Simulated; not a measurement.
The system is SrGeO3.

```
CELL_PARAMETERS angstrom
3.85681 0.00000 0.00000
0.00000 3.85681 0.00000
0.00000 0.00000 3.85681
ATOMIC_POSITIONS crystal
Sr 0.00000 0.00000 0.00000
Ge 0.50000 0.50000 0.50000
O 0.00000 0.50000 0.50000
O 0.50000 0.00000 0.50000
O 0.50000 0.50000 0.00000
```

The cell comes from a database or a generator and needn't be the stable form of this composition.

```yaml
Program: an electronic-structure code
Task: single point
Functional: PBE
Potentials_or_basis: built-in PAW
Cutoff: "420 eV (not typed: the program's choice for these potentials)"
k_mesh: 7 × 7 × 7
Occupations: fermi-dirac, width 0.05 eV
Spin: no spin polarisation
```

On this cell: pressure -0.2 GPa; largest force zero by symmetry; band gap on the k mesh none (metal or under the smearing width).

The same run follows on a disturbed copy (atoms moved at random, drawn with an rms of 0.05 Å):

```
Sr Ge O
1.0
     3.85681    0.00000    0.00000
     0.00000    3.85681    0.00000
     0.00000    0.00000    3.85681
Sr Ge O
1 1 3
Cartesian
  -0.0077 0.0313 0.0081
  1.9182 1.9449 1.8882
  0.0041 1.8679 1.9262
  1.9266 -0.0690 1.9312
  1.9628 1.9367 0.0377
```

What does the disturbed cell give?

The energy (extrapolated to zero smearing) moves by +14.9 meV/atom; pressure 1.2 GPa; largest force 1.036 eV/Å; band gap on the k mesh none (metal or under the smearing width).

Forces in eV/Å, atoms in the order of the input:
```
Sr   0.022 -0.179 -0.131
Ge   0.092 -0.554  0.682
O    0.006 -0.014  0.158
O    0.005  1.024  0.153
O   -0.125 -0.277 -0.861
```

Stress tensor (GPa, compression positive):
```
-0.17 -0.04  0.01
-0.04  1.98  0.35
 0.01  0.35  1.74
```

Time and hardware: of two timed runs behind this (PBE single point; inputs of 5 atoms), the shorter took 1.3 s of wall time and the longer 10 s, on 2 threads of AMD EPYC 7R43 (Zen 3). Launch command: `dft run input.yaml --threads 2 --pin off --max-ram 5120MiB --backend cpu --events-out ev --progress --plain --runs-dir out`. The hosts were shared, so the times are rough. The program was a development build.
